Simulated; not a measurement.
# HfH2: relaxation

The input file (plane waves):

```yaml
crystal:
  lattice:
    - [-1.724857, 1.724857, 2.162766]
    - [1.724857, -1.724857, 2.162766]
    - [1.724857, 1.724857, -2.162766]
  atoms:
    - { symbol: H, position: [0.75, 0.25, 0.5] }
    - { symbol: H, position: [0.25, 0.75, 0.5] }
    - { symbol: Hf, position: [0.0, 0.0, 0.0] }
  symmetry: { tolerance: 0.0003 }
kpoints:
  mp_grid: { grid: [9, 9, 9], shift: [0, 0, 0] }
magnetization:
  spin_polarized: false
scf:
  occupations: { method: fermi_dirac }
  lower_state_search: "off"
hamiltonian:
  pseudopotentials: { kind: paw }
  xc: pbe
basis:
  ecutwfc: 420
  fft_grid_basis: typed
relax:
  max_steps: 80
  cell: { p_target: 0.0 }
  f_tol: 0.03
output:
  forces: true
  stress: true
  eigenvalues: true
  bader: true
  populations: true
  elf: true
  write_potential: true
  volumetric_format: npy
  dos:
    e_range: [-12, 8]
    de: 0.05
    projected: { site_lists: { H: [H], Hf: [Hf] } }
checkpoint:
  read: saved_state
```

Run with:

```bash
dft run input.yaml --threads 2 --pin off --max-ram 2560MiB --backend cpu --events-out ev --progress --plain --runs-dir out
```

Origin of the cell: a database entry, scaled a little.

The smearing width isn't typed, so it takes its default of 0.1 eV.

The saved state is a converged single point of the same cell.

Steps («new basis» is an SCF on plane waves selected anew at the same cell):

```json
{"step": "1", "ΔF (meV/atom)": "0.0", "max force component (eV/Å)": "0.000", "P (GPa)": "3.25", "volume (Å³)": "25.74", "SCF iterations": "6", "step was": "accepted"}
{"step": "2", "ΔF (meV/atom)": "4.0", "max force component (eV/Å)": "0.000", "P (GPa)": "-4.95", "volume (Å³)": "27.25", "SCF iterations": "7", "step was": "rejected"}
{"step": "3", "ΔF (meV/atom)": "-1.6", "max force component (eV/Å)": "0.000", "P (GPa)": "-0.17", "volume (Å³)": "26.31", "SCF iterations": "9", "step was": "accepted"}
{"step": "4", "ΔF (meV/atom)": "-1.6", "max force component (eV/Å)": "0.000", "P (GPa)": "-0.01", "volume (Å³)": "26.28", "SCF iterations": "4", "step was": "accepted"}
{"step": "5", "ΔF (meV/atom)": "-1.9", "max force component (eV/Å)": "0.000", "P (GPa)": "0.00", "volume (Å³)": "26.28", "SCF iterations": "6", "step was": "new basis"}
```

Before:

Space group I4/mmm (No. 139); the run's cell has a = 3.260 Å, b = 3.260 Å, c = 3.260 Å, α = 116.11°, β = 116.11°, γ = 96.88°. Shortest distances: H–Hf 2.04 Å, H–H 2.16 Å, Hf–Hf 3.26 Å.

The relaxed structure.

Space group I4/mmm (No. 139); the run's cell has a = 3.281 Å, b = 3.281 Å, c = 3.281 Å, α = 115.91°, β = 115.91°, γ = 97.24°. Shortest distances: H–Hf 2.05 Å, H–H 2.17 Å, Hf–Hf 3.28 Å.

```xyz
3
Lattice="-1.7406 1.7406 2.1685 1.7406 -1.7406 2.1685 1.7406 1.7406 -2.1685" Properties=species:S:1:pos:R:3 pbc="T T T"
H     0.0000    1.7406    1.0843
H     1.7406    0.0000    1.0843
Hf    0.0000    0.0000    0.0000
```

```
Free energy lowered by                                                                 : 1.9 meV/atom
Volume change                                                                          : 2.11 %
Final pressure                                                                         : 0.00 GPa
Relaxation steps listed                                                                : 5
Formation energy (elements under the same functional, gases as molecules, uncorrected) : -0.472 eV/atom
```

Caveats: no moments, though an odd count or open d shells may carry them; no spin-orbit coupling, though heavy elements are present; the relaxation held the start's symmetry, so the end may be a saddle point.

The run took 13 s on 2 threads of Arm Neoverse V1 (shared host), peak memory 0.34 GiB, from a saved density.
